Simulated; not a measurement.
# LiAg (Pm-3m): reference runs

Aim: a first look at LiAg with PBE, on the cell as given.

Everything below comes from runs of the program. Logs are shortened: lines on timing, memory, paths and dates and some standing lists are left out, and cuts for length are marked.

### Step 1. The structure

It takes space group Pm-3m (No. 221, cubic). Conventional cell: a = 3.168 Å, b = 3.168 Å, c = 3.168 Å, α = 90.00°, β = 90.00°, γ = 90.00°. Around Ag (site symmetry m-3m) lie 8 Li at 2.74 Å. Li (site symmetry m-3m) is surrounded by 8 Ag at 2.74 Å.

### Step 2. Single point, PBE

Contents of input.yaml:

```yaml
crystal:
  lattice:
    - [3.168, 0.0, 0.0]
    - [0.0, 3.168, 0.0]
    - [0.0, 0.0, 3.168]
  atoms:
    - { symbol: Ag, position: [0.5, 0.5, 0.5] }
    - { symbol: Li, position: [0.0, 0.0, 0.0] }
kpoints:
  mp_grid: { grid: [8, 8, 8] }
scf:
  occupations: { method: fermi_dirac, width: 0.05 }
hamiltonian:
  xc: pbe
  pseudopotentials: { kind: all_electron, lapw: { basis_error: 0.001 } }
output:
  forces: true
  stress: true
  eigenvalues: true
  populations: true
```

Potentials or basis: all-electron LAPW, scalar-relativistic.

Run with:

```sh
$ dft run input.yaml --threads 1 --pin off --max-ram 3072MiB --backend cpu --events-out ev --progress --plain --runs-dir out
```

Output:

```text
Warning: RAYON_NUM_THREADS=1 ignored (pool sized by the plan → 1); use --threads N
Ag: projections on atomic orbitals take those of the free atom 1s2 2s2 2p6 3s2 3p6 3d10 4s2 4p6 4d10 5s1, of charge +0.00 (hamiltonian.pseudopotentials.projection_atoms)
Li: projections on atomic orbitals take those of the free atom 1s2 2s1, of charge +0.00 (hamiltonian.pseudopotentials.projection_atoms)
LAPW: plane waves up to 7.131 Å⁻¹, error target 1.0e-3 eV per atom; small_component_spin mean_spin; Li in spheres of 1.160 Å, 3 of its electrons in bands, Dirac shells []; Ag in spheres of 1.584 Å, 19 of its electrons in bands, Dirac shells [] (how accurate: hamiltonian.pseudopotentials.lapw.basis_error, Limitations)
Engine: dft, aarch64-unknown-linux-gnu
Pseudopotentials: kind: all_electron
Pseudopotential: Ag, LAPW, valence charge 19, lapw/all_electron/scalar/gaussian/Ag, Koelling and Harmon's equation, gaussian nucleus
Pseudopotential: Li, LAPW, valence charge 3, lapw/all_electron/scalar/gaussian/Li, Koelling and Harmon's equation, gaussian nucleus
Functional definition: PBE
  parameter kappa = 0.804
  parameter beta = 0.06672455060314922
  exchange = pbe_x(kappa = kappa, mu = beta*pi^2/3)
  correlation = pbe_c(beta = beta)
Crystal: 2 atoms, lattice volume = 31.795 Å³
Basis set: ecut = 193.7531883219344 eV, 179 PW (Γ), exchange–correlation at level 2
Bands: 15, of which v1, the nominal top of the filled ones, is band 11 counted from 1 (10 counted from 0)
Symmetry: 48 space group operations
Space group: Pm-3m (ITA 221), of the structure as read, at distance tolerance 3.2e-5 Å
k-points: 35 of 512
Non-local potential: Ag, projectors of the file, none
Non-local potential: Li, projectors of the file, none
Initial density: superposition of atomic densities (chi_scale 0.1, normalization cell, long waves kept (reshape's long-wave potential 0.00 eV rms))
Initial wavefunctions: plane waves of lowest kinetic energy (no species holds an atomic orbital)
Functional: x = pbe(κ = 0.804, μ = 0.2195149727645171), c = pbe(β = 0.06672455060314922)
iter 1 solved again at ethr=6.80e-4 eV; its pass at ethr=1.00e-1 eV (dr2=1.50e-1 eV) is discarded
SCF iter   1: F=—  HF=-144862.025541 eV  |F-HF|=—  |Δ(HF+E_count)|=         —  Δρ=1.86e-2  dr2=1.50e-1  ethr=6.80e-4  ⟨swp⟩=2.8  Hψ=3617  notcnv=0
preconditioner: auto → none  [metal: Δε(μ)=0.074 eV  Ē_g=9.818 eV  σ=0.050 eV  W_gap=0.36  n_scr=6 (ndim 8)  ℏωp=22.8 eV  f_vac=0.000  D(μ)=0.74/eV (n_scr^D=6)  sad-step TF]
iter 2 solved again at ethr=2.27e-5 eV; its pass at ethr=6.80e-4 eV (dr2=5.00e-3 eV) is discarded
SCF iter   2: F=—  HF=-144861.719754 eV  |F-HF|=—  |Δ(HF+E_count)|=   3.06e-1  Δρ=3.77e-3  dr2=5.00e-3  ethr=2.27e-5  ⟨swp⟩=2.0  Hψ=2862  notcnv=0
SCF iter   3: F=—  HF=-144861.465392 eV  |F-HF|=—  |Δ(HF+E_count)|=   2.54e-1  Δρ=1.88e-3  dr2=1.20e-3  ethr=2.27e-5  ⟨swp⟩=3.0  Hψ=1788  notcnv=0
SCF iter   4: F=—  HF=-144861.462171 eV  |F-HF|=—  |Δ(HF+E_count)|=         —  Δρ=7.33e-4  dr2=1.69e-4  ethr=5.47e-6  ⟨swp⟩=2.0  Hψ=1437  notcnv=0
the basis was enlarged: its passes take 17.9 KiB over the memory plan, 1 of 1 planned eigensolver slots
SCF iter   5: F=—  HF=-144861.461913 eV  |F-HF|=—  |Δ(HF+E_count)|=   2.58e-4  Δρ=1.35e-4  dr2=9.70e-6  ethr=7.70e-7  ⟨swp⟩=2.7  Hψ=1478  notcnv=0
SCF iter   6: F=—  HF=-144861.461887 eV  |F-HF|=—  |Δ(HF+E_count)|=   2.61e-5  Δρ=4.52e-5  dr2=1.14e-6  ethr=4.41e-8  ⟨swp⟩=2.0  Hψ=1437  notcnv=0
SCF iter   7: F=-144861.461885 eV  HF=-144861.461885 eV  |F-HF|=7.82e-8  |Δ(HF+E_count)|=   2.28e-6  Δρ=5.85e-6  dr2=1.91e-8  ethr=5.16e-9  ⟨swp⟩=2.1  Hψ=1439  notcnv=0
SCF 1 converged in 7 iterations: F = -144861.461885 eV  dr2 = 1.91e-8
SCF converged after 7 iterations
Free energy (F): -144861.461885 eV
Harris-Foulkes:  -144861.461885 eV  (|F-HF|=7.82e-8)
Internal energy: -144861.458979 eV  (E = F + TS)
E sigma→0 (E₀):  -144861.460432 eV
Entropy (-TS):   -0.002906 eV (-1.453 meV/atom)
Fermi energy:    10.845108 eV
--- Per-component energies (eV) ---
  E_band       = -418.773704
  E_kinetic    = 151451.699446
  E_xc         = -4117.697065
  E_electrostatic = -292195.461361  (all electrons and nuclei)
  E_smearing   = -0.002906  (= −TS)
  E_closure    = 0.000000  (closes the sum)
  E_atoms      = -144856.369176  (free atoms, spherical and without spin; not in F)
  Σ components = -144861.461885   (vs F -144861.461885, Δ=0.00e0)
  Basis errors (estimates in eV, not in F): energy 1.7e-4 per atom: plane waves 1.2e-4 (8.4e-5 summed), levels above the bands 1.3e-57, relativity 3.4e-8, radial functions 4.9e-5, core shells 3.2e-8; eigenvalues (radial functions only) 5.4e-6; not estimated: angular momenta, meshes, grids; target (lapw.basis_error) 1.0e-3; muffin-tin radii Li 1.160 Å, Ag 1.584 Å
--- Forces (eV/Å), atoms counted from 1 ---
  atom   1  Ag     0.00000000    -0.00000000     0.00000000
  atom   2  Li     0.00000000    -0.00000000    -0.00000000
  max |Σ_I F_I| component: 2.10e-31 eV/Å
--- Stress (GPa, compression-positive) ---
        0.330269      -0.000000       0.000000
       -0.000000       0.330269       0.000000
        0.000000       0.000000       0.330269
  P = ⅓ Tr σ = 0.3303 GPa (3.303 kbar)
--- Band table (eV; the first three rows and the last of 35) ---
  k-point 0: bands = ["-81.1632", "-44.6155", "-44.6155", "-44.6155", "-34.8650", "4.8568", "5.6449", "5.6449", "7.0332", "7.0332", "7.0332", "17.7765", "17.7765", "17.7765", "22.4952"]
  k-point 1: bands = ["-81.1630", "-44.6196", "-44.6152", "-44.6152", "-34.8642", "5.0523", "5.6699", "5.7694", "6.9501", "6.9501", "7.0403", "16.3522", "18.1261", "18.1261", "22.4819"]
  k-point 2: bands = ["-81.1625", "-44.6296", "-44.6145", "-44.6145", "-34.8623", "5.3644", "5.7310", "6.3826", "6.7588", "6.7588", "7.0574", "13.9471", "19.1175", "19.1175", "22.4448"]
  k-point 34: bands = ["-81.1591", "-44.6386", "-44.6386", "-44.6386", "-34.8514", "5.6374", "5.6374", "5.6374", "7.5250", "7.5250", "15.2971", "15.2971", "15.2971", "17.1764", "17.1764"]
--- Löwdin populations: 2 sites ---
  site symbol       q [e]
     0     Ag     47.0589
     1     Li      2.7728
  spilling = 0.003366 (of n_electrons = 50.000000)
```

It took 5.3 s on 1 thread of Arm Neoverse V1, shared host; peak memory 0.25 GiB.

Results:

| Item | Value |
| --- | --- |
| Free energy | -144861.4619 eV |
| Pressure | 0.3 GPa |
| Band gap on the k mesh | none (metal or under the smearing width) |

Levels at points of the mesh, in eV from the Fermi level:
```tsv
k point	band 9	band 10	band 11	band 12	band 13	band 14
(0.00, 0.00, 0.00)	-3.81	-3.81	-3.81	6.93	6.93	6.93
(0.00, 0.00, -0.50)	-4.34	-3.76	-1.55	-1.24	11.48	11.48
(0.00, -0.50, -0.50)	-4.21	-3.35	0.22	0.22	2.49	6.74
(-0.50, -0.50, -0.50)	-3.32	-3.32	4.45	4.45	4.45	6.33
```
